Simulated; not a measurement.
The system is YbP.

```xyz
2
Lattice="0.0000 2.7757 2.7757 2.7757 0.0000 2.7757 2.7757 2.7757 0.0000" Properties=species:S:1:pos:R:3 pbc="T T T"
Yb    2.7757    2.7757    2.7757
P     0.0000    0.0000    0.0000
```

Base run:

```yaml
Program: an electronic-structure code
Functional: PBEsol
Potentials_or_basis: built-in PAW
Cutoff: "420 eV (not typed: the program's choice for these potentials)"
k_mesh: 8 × 8 × 8
Occupations: fermi-dirac, width 0.05 eV
Spin: collinear spin, ferromagnetic start
Starting_moments: "[1.0, 0.0] μB"
Hubbard_terms: Yb f U = 3 eV
```

Its results: band gap on the k mesh none (metal or under the smearing width); pressure 0.3 GPa; net moment 0.00 μB per cell.

The run is repeated on the same cell with these changes: hubbard terms from Yb f U = 3 eV to Yb f U = 2 eV. What comes out?

Band gap on the k mesh none (metal or under the smearing width); pressure -0.3 GPa; net moment 0.00 μB per cell.

Caveats: the magnetic or orbital state may not be the lowest; spin-orbit coupling is left out, which moves the levels of the heavy elements; the PAW data sets come from PBE, with cores solved anew for the run's functional, which leaves a small shift of forces and pressure.

Of two timed runs behind this (inputs of 2 atoms), the shorter took 37 s of wall time and the longer 47 s, on 2 threads of Arm Neoverse V1. Launch command: `dft run input.yaml --threads 2 --pin off --max-ram 5632MiB --backend cpu --events-out ev --progress --plain --runs-dir out`. The hosts were shared, and the program was a development build.
